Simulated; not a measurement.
## MnHg: checking an input

MnHg is taken as a measured crystal structure (space group Pm-3m), 2 atoms in the cell. Source: COD entry 1522376; it may be a high-temperature, high-pressure or metastable form.

Level of theory: DFT, PBE, PAW, plane waves, scalar-relativistic.

```yaml
crystal:
  lattice:
    - [3.315, 0.0, 0.0]
    - [0.0, 3.315, 0.0]
    - [0.0, 0.0, 3.315]
  atoms:
    - { symbol: Mn, position: [0.5, 0.5, 0.5], spin: 4.5 }
    - { symbol: Hg, position: [0.0, 0.0, 0.0] }
magnetization:
  spin_polarized: true
hamiltonian:
  xc: pbe
  pseudopotentials: { kind: paw }
basis:
  ecutwfc: 420
kpoints:
  mp_grid: { grid: [9, 9, 9] }
scf:
  occupations: { method: fixed }
  lower_state_search: "off"
  max_iter: 80
output:
  forces: true
  stress: true
```

With one magnetic atom in the cell its copies can only be parallel; orders in a larger cell may lie lower. Only one magnetic start was run, with no search, so the state need not be the lowest.

The run was started with:
```sh
dft run input.yaml --threads 2 --pin off --max-ram 5120MiB --backend cpu --events-out ev --progress --plain --runs-dir out
```

Machine: 2 threads of Arm Neoverse V1, on a shared host.

Task: Does the program run this input?

Result: No, it refuses it: inconsistent input (scf.occupations.method, magnetization): a σ = 0 step fill (method: fixed, or a smearing width below the step floor) cannot realise an odd electron count (35) without a locked total moment — the per-k integer fill puts the same N_el/2 bands in each spin channel; set magnetization.spin_polarized: true with magnetization.spin_locking.lock_magnetization: hard and an odd magnetization.initial_magnetization (the unpaired electron then fills one channel), or use a smearing method with a finite width, such as fermi_dirac

Task: What has to change?

Result: The setting at fault is “fixed occupations”: with Fermi–Dirac smearing of 0.1 eV and the automatic number of bands the same cell converges in 10 iterations, spin-polarised, site moments Mn1 3.84 μB, total 3.85 μB per cell, no gap on the k-mesh. Changes that cure it: Fermi–Dirac smearing of 0.1 eV (10 iterations).
